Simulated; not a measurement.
The calculation used DFT PBE, scalar-relativistic, plane waves, PAW. All cells share a 420 eV cutoff and Γ-centred k meshes spaced at most 0.3 Å⁻¹ (0.19 for metals, 2π included).

These are static lattice energies at zero pressure. Only the structures computed here compete, so a lower one can exist. The k mesh leaves about 4 meV/atom of noise in metals. No run is spin-polarised.

8 distinct structures were compared, and only named types are asked about.

Q: Which is lower for GeP₃, the BiF3 (D0_3) or the Li3N structure, and by how much?

A: The BiF3 (D0_3) structure, by 438 meV/atom. It takes 15.4 Å³/atom against 21.3.

Q: Which is lower for GeP₃, the Cu3Au (L1_2) or the Li3N structure, and by how much?

A: The Cu3Au (L1_2) structure, by 337 meV/atom. It takes 16.0 Å³/atom against 21.3.

Q: Which is lower for GeP₃, the A15 or the Cu3Au (L1_2) structure, and by how much?

A: The Cu3Au (L1_2) structure, by 37 meV/atom. It takes 16.0 Å³/atom against 16.2.

Time and hardware: 11 of the runs behind this (PBE cell relaxation; inputs of 2 to 8 atoms) took 21 s to 9.2 min of wall time each (median 2.1 min), on one thread (processor not recorded). The program was a development build.
